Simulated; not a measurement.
# Ta2Se (P4/nmm): equation of state

An exercise on one series of results from a longer session: the logs are not shown, and one member is left open.

Computed with an electronic-structure code (DFT r²SCAN, scalar-relativistic, plane waves, PAW, unless a step's input says otherwise).

The runs add the D3(BJ) dispersion term to the functional named.

### The system as given

The structure is tetragonal, space group P4/nmm (No. 129). The conventional cell has a = 3.362 Å, b = 3.362 Å, c = 9.898 Å, α = 90.00°, β = 90.00°, γ = 90.00°. Ta (site symmetry 4mm) is surrounded by 4 Se at 2.66 Å and 4 Ta at 2.88 Å. Around Ta (site symmetry 4mm) lie 9 Ta at 2.82 to 3.15 Å and 1 Se at 2.83 Å. Around Se (site symmetry 4mm) lie 5 Ta at 2.66 to 2.83 Å.

As a file:

```cif
data_structure
_symmetry_space_group_name_H-M 'P 1'
_symmetry_Int_Tables_number 1
_cell_length_a 3.3623
_cell_length_b 3.3623
_cell_length_c 9.8981
_cell_angle_alpha 90.000
_cell_angle_beta 90.000
_cell_angle_gamma 90.000
_cell_volume 111.90
loop_
_atom_site_label
_atom_site_type_symbol
_atom_site_fract_x
_atom_site_fract_y
_atom_site_fract_z
_atom_site_occupancy
Ta1 Ta 0.50000 0.00000 0.75831 1
Ta2 Ta 0.00000 0.50000 0.24169 1
Ta3 Ta 0.50000 0.00000 0.07689 1
Ta4 Ta 0.00000 0.50000 0.92311 1
Se1 Se 0.50000 0.00000 0.36308 1
Se2 Se 0.00000 0.50000 0.63692 1
```

An earlier run at r²SCAN left this cell at 18.650 Å³/atom and 0.05 GPa (12×12×4 mesh).

Volume factors to run: 0.980, 1.020, 0.960, 1.040.

The first run:

The input, input.yaml:

```yaml
crystal:
  lattice:
    - [3.3397795473, 0.0, 0.0]
    - [0.0, 3.3397795473, 0.0]
    - [0.0, 0.0, 9.8316566016]
  atoms:
    - { symbol: Ta, position: [0.5, 0.0, 0.7583080699] }
    - { symbol: Ta, position: [0.0, 0.5, 0.2416919301] }
    - { symbol: Ta, position: [0.5, 0.0, 0.076885976] }
    - { symbol: Ta, position: [0.0, 0.5, 0.923114024] }
    - { symbol: Se, position: [0.5, 0.0, 0.3630798674] }
    - { symbol: Se, position: [0.0, 0.5, 0.6369201326] }
basis:
  ecutwfc: 500
  ecutrho_ratio: 4
kpoints:
  mp_grid: { grid: [12, 12, 4] }
hamiltonian:
  xc: r2scan
  dispersion: d3bj
scf:
  occupations: { method: gaussian, width: 0.05 }
output:
  forces: true
  stress: true
  eigenvalues: true
relax:
  f_tol: 0.01
  max_steps: 40
  cell: { stress_tol: 0.1, fix: [volume] }
```

On the command line:

```console
$ dft run input.yaml --threads 4 --pin off --max-ram 10240MiB --backend cpu --events-out ev --progress --plain --runs-dir out
```

Among the steps run: Volume × 0.980; At 1.020 of the relaxed volume; Scaling the volume by 0.960; Scaling the volume by 1.040.

One table of the session follows, with a row left open; its other results are not shown here.

| volume (Å³/atom) | energy (meV/atom) | pressure (GPa) |
| --- | --- | --- |
| 17.904 | 8.35 | 3.76 |
| 18.277 | ? | ? |
| 18.650 | 0.00 | 0.05 |
| 19.023 | 1.41 | -1.19 |
| 19.396 | 5.32 | -2.07 |

Estimate the missing values for volume (Å³/atom) = 18.277.

Worked estimate for «energy (meV/atom)». A straight line through the neighbours (17.904, 8.35) and (18.650, 0.00) gives 8.35 + (0.00 − 8.35) × (18.277 − 17.904) / (18.650 − 17.904) = 4.17; a parabola fitted to 3 rows on both sides gives 2.31.

The run gave: energy (meV/atom): 2.02; pressure (GPa): 1.75. In «energy (meV/atom)» the line misses by +2.15 and the parabola by +0.29.

volume (Å³/atom), energy (meV/atom) and a bar:
```
    17.90        8.4 ##############################
    18.28        2.0 #######
    18.65        0.0 
    19.02        1.4 #####
    19.40        5.3 ###################
```

Limits of these values: Spin–orbit coupling is left out, though the cell holds Ta; in elements this heavy it can shift levels and gaps by tenths of an eV. Warnings in the runs' records: dispersion damping borrowed.

Wall-clock times with 6 atoms in the input, where recorded: r2SCAN+D3(BJ) fixed-volume relaxation (4 runs), 61 to 74 s each; r2SCAN+D3(BJ) single point, 64 s. They ran on 4 threads of AMD EPYC 7R13 (Zen 3). This isn't a like-for-like benchmark. The hosts were shared, so the times are rough. The program was a development build.
